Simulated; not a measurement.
A run of the program is set up as follows.

File input.yaml:

```yaml
crystal:
  lattice:
    - [3.807, 0.0, 0.0]
    - [0.0, 3.807, 0.0]
    - [0.0, 0.0, 3.807]
  atoms:
    - { symbol: Cu, position: [0.0, 0.0, 0.5] }
    - { symbol: Cu, position: [0.0, 0.5, 0.0] }
    - { symbol: Cu, position: [0.5, 0.0, 0.0] }
    - { symbol: "N", position: [0.0, 0.0, 0.0] }
kpoints:
  mp_grid: { grid: [7, 7, 7] }
  band_path:
    path:
      - [0.0, 0.0, 0.0]
      - [0.0, 0.5, 0.0]
      - [0.5, 0.5, 0.0]
      - [0.0, 0.0, 0.0]
      - [0.5, 0.5, 0.5]
      - [0.0, 0.5, 0.0]
    npoints: 8
scf:
  occupations: { method: fermi_dirac, width: 0.05 }
hamiltonian:
  xc: pbesol
  pseudopotentials:
    kind: all_electron
    lapw: { basis_error: 0.002 }
    relativity: none
output:
  forces: true
  stress: true
  eigenvalues: true
```

Potentials or basis: all-electron LAPW, non-relativistic.

Launch:

```console
$ dft run input.yaml --threads 2 --pin off --max-ram 8192MiB --backend cpu --events-out ev --progress --plain --runs-dir out
```

(1) What does it give for the pressure?

(2) What does it give for the band gap along the path?

Answers

(1) -1.5 GPa.

(2) 0.09 eV, indirect (least direct gap 0.74 eV).

Timing: the PBEsol band structure behind this (4 atoms in its input) took 33 s on 2 threads of Intel Xeon at 2.5 GHz (Skylake/Cascade Lake), with a peak memory of 0.4 GiB. The host was shared with other jobs. The program was a development build.
